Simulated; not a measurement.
## Relaxation of BiTeBr

All numbers below come from an electronic-structure code, DFT PBE, scalar-relativistic, plane waves, PAW. Settings: 420 eV cutoff, 9×9×4 k-mesh, Gaussian smearing of 0.02 eV, no spin polarisation.

What was changed: biaxial strain in the a-b plane, c and atoms relaxed: -3.0 %.

Spin–orbit coupling is left out, which can shift energies with elements as heavy as these.

Input:

```yaml
crystal:
  lattice:
    - [4.2159024721, 0.0, 0.0]
    - [-2.1079512361, 3.6510786407, 0.0]
    - [0.0, 0.0, 7.3477589848]
  atoms:
    - { symbol: Bi, position: [0.0, 0.0, 0.0052310596] }
    - { symbol: Te, position: [0.3333333333, 0.6666666667, 0.2477227823] }
    - { symbol: Br, position: [0.6666666667, 0.3333333333, 0.7470461581] }
basis:
  ecutwfc: 420
kpoints:
  mp_grid: { grid: [9, 9, 4] }
hamiltonian:
  xc: pbe
scf:
  occupations: { method: gaussian, width: 0.02 }
output:
  forces: true
  stress: true
  eigenvalues: true
relax:
  adjacent_minimum: "off"
  f_tol: 0.008
  max_steps: 40
  cell: { stress_tol: 0.015, fix: [a, b, gamma] }
```

F is the free energy. Steps run on the plane waves of an earlier cell, but the last one, and at times one on the way, on a freshly chosen basis, so a repeated geometry can differ a little in energy. The held parts of the cell keep their stress, so P needn't end at zero.

Steps:

```
step F − F(1) (eV) largest force component (eV/Å) V (Å³/atom) P (GPa)
   1         0.0000                           0.154       37.700     1.53
   2         0.0006                           0.213       37.757     0.68
   3        -0.0026                           0.010       37.766     1.08
   4        -0.0026                           0.001       37.799     1.07
   5        -0.0026                           0.007       37.880     1.06
   6        -0.0026                           0.008       37.960     1.06
   7        -0.0026                           0.003       38.014     1.06
   8        -0.0027                           0.003       38.014     1.06
```

Relaxed structure:

```cif
data_structure
_symmetry_space_group_name_H-M 'P 1'
_symmetry_Int_Tables_number 1
_cell_length_a 4.2159
_cell_length_b 4.2159
_cell_length_c 7.4088
_cell_angle_alpha 90.000
_cell_angle_beta 90.000
_cell_angle_gamma 120.000
_cell_volume 114.04
loop_
_atom_site_label
_atom_site_type_symbol
_atom_site_fract_x
_atom_site_fract_y
_atom_site_fract_z
_atom_site_occupancy
Bi1 Bi 0.00000 0.00000 0.00532 1
Te1 Te 0.33333 0.66667 0.24858 1
Br1 Br 0.66667 0.33333 0.74610 1
```

It takes space group P3m1 (No. 156, trigonal). The conventional cell has a = 4.216 Å, b = 4.216 Å, c = 7.409 Å, α = 90.00°, β = 90.00°, γ = 120.00°. Bi (site symmetry 3m) is surrounded by 3 Te at 3.03 Å and 3 Br at 3.10 Å. Around Te (site symmetry 3m) lie 3 Bi at 3.03 Å. Br (site symmetry 3m) is surrounded by 3 Bi at 3.10 Å.

The run converged. The run took about 25 core-seconds.